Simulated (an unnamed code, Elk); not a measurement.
## Volume dependence in AlAs by APW+lo

```yaml
crystal:
  lattice:
    - [0.00000, 2.83040, 2.83040]
    - [2.83040, 0.00000, 2.83040]
    - [2.83040, 2.83040, 0.00000]
  atoms:
    - { symbol: Al, position: [0.00000, 0.00000, 0.00000] }
    - { symbol: As, position: [0.75000, 0.75000, 0.75000] }
```

Atoms are numbered in the order listed.

The cell is COD entry 1540257, as deposited and not checked against the literature; nothing was relaxed.

These are results of Elk 11.2.3 with local patches, DFT, PBE, all-electron APW+lo, Dirac cores, scalar-relativistic bands, not measurements.

Numerical set-up: a Γ-centred 9×9×9 k mesh, Fermi–Dirac smearing of 0.0544 eV, R·Kmax = 8 on the mean sphere radius, lmax = 10, no spin polarisation; local orbitals for empty d or f shells were added to the species files; the unnamed code's LAPW agrees with Elk's plain run of this crystal within 0.15 eV in the gap (where the two part, Elk's levels and gaps are left out).

Sphere radii are held at Al 2.03, As 2.22 bohr in all runs.

| run | gap on the k mesh (eV) | sphere charge Al1 (e) | sphere charge As2 (e) |
| --- | --- | --- | --- |
| V/V(cell) = 0.94 | 1.41 | 10.977 | 31.201 |
| V/V(cell) = 0.96 | 1.45 | 10.961 | 31.180 |
| V/V(cell) = 0.98 | 1.48 | 10.946 | 31.160 |
| V/V(cell) = 0.99 | 1.50 | 10.939 | 31.150 |
| V/V(cell) = 1 | 1.51 | 10.932 | 31.141 |
| V/V(cell) = 1.01 | 1.53 | 10.926 | 31.132 |
| V/V(cell) = 1.02 | 1.54 | 10.919 | 31.123 |
| V/V(cell) = 1.04 | 1.57 | 10.907 | 31.105 |
| V/V(cell) = 1.06 | 1.60 | 10.896 | 31.089 |

Wall time of the runs with 2 atoms in the input: unnamed code, 16 s on one thread (processor not recorded). Time covers all that its run computed. Some hosts were shared, so times are rough. The unnamed code was a development build.
